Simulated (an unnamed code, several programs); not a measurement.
VInO4 (P2/c) from a database of computed structures, relaxed with PBE in the unnamed code (plane waves, PAW): space group P2/c (No. 13), monoclinic; conventional cell a = 4.782 Å, b = 5.730 Å, c = 4.987 Å, β = 91.9°, 11.38 Å³ an atom. Around V lie 6 O at 1.75–2.13 Å; around In lie 6 O at 2.10–2.34 Å; around O lie 2 V at 1.87–2.13 Å and 1 In at 2.10 Å; around O lie 1 V at 1.75 Å and 2 In at 2.18–2.34 Å. The cell was then scaled with its shape and fractional coordinates held, which makes it stiffer than a relaxed compression. No spin polarisation and no zero-point or thermal motion.

```
V (Å³/atom)  E (meV/atom)
     10.698         28.28
     11.039          6.71
     11.381          0.00
     12.064         22.57
```

(1) Pass a cubic E = c₀ + c₁u + c₂u² + c₃u³, with u = V − 11.296 Å³, through these points.

(2) Where is the minimum, and what bulk modulus follows?

(3) Predict the energy and the pressure at the withheld volume, 11.722 Å³.

## Answers

(1) c₀ = 0.39, c₁ = -9.373, c₂ = 56.838, c₃ = -9.1558 (meV and Å³).

(2) dE/du = 0 at u = +0.084, so V₀ = 11.38 Å³. B = V₀ d²E/dV² = 11.38 × (2c₂ + 6c₃u) = 11.38 × 109.052 = 1241 meV/Å³, and 1 meV/Å³ is 0.16022 GPa: 199 GPa. A third-order Birch-Murnaghan fit to all five points gives 11.38 Å³ and 197 GPa.

(3) With u = +0.426: E ≈ 6.00 meV and P = −dE/dV ≈ -5.46 GPa. The run gives 5.92 meV and, from its stress, -5.44 GPa.

Run times: 5 of the runs behind this (PBE single point; inputs of 12 atoms) needed 14 to 17 s of wall time each (median 14 s), on 2 threads of Arm Neoverse N1. Launch command: `dft run input.yaml --threads 2 --pin off --max-ram 3686MiB --backend cpu --events-out ev --progress --plain --runs-dir out`. The hosts were shared, and the unnamed code was a development build.
